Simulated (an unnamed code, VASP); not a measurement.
# One calculation of CoH, two programs

```
CELL_PARAMETERS angstrom
0.00000 1.86121 1.86121
1.86121 0.00000 1.86121
1.86121 1.86121 0.00000
ATOMIC_POSITIONS crystal
Co 0.00000 0.00000 0.00000
H 0.50000 0.50000 0.50000
```

The cell comes from a database or a generator and needn't be the stable form of this composition.

Alike in both runs: task single point; functional PBE; k mesh 15 × 15 × 15; occupations gaussian, width 0.02 eV; collinear spin.

|  | VASP | unnamed code |
| --- | --- | --- |
| version | VASP 6.6.1 | unnamed code |
| potentials or method | VASP PAW PBE potentials, release 64 (Co, H) | scalar-relativistic, plane waves, PAW |
| plane-wave cutoff (eV) | 520 | 750 |
| valence electrons in the cell | 10 | 18 |

|  | VASP | unnamed code | unnamed code less VASP |
| --- | --- | --- | --- |
| net moment per atom (μB) | 0.62 | 0.62 | +0.008 |
| size of the moment on the site where the two differ most (μB) | 1.27 | 1.24 | -0.029 |

Site moments also hang on the region over which each program counts them. The two sets of potentials don't hold the same shells in valence.

Cost of the runs:

|  | VASP | unnamed code |
| --- | --- | --- |
| wall time | not given | 3 s |
| run on | 1 core | 2 threads |
| processor | Intel Xeon 6975P-C (Granite Rapids) | Arm Neoverse V2 |
| launch command | `mpirun -np 1 vasp_std > vasp.out` | `dft run input.yaml --threads 2 --pin off --max-ram 6144MiB --backend cpu --events-out ev --progress --plain --runs-dir out` |

Each run was timed once on a host shared with other jobs, which can slow it. A run may also have computed things that aren't shown. The unnamed code was a development build.
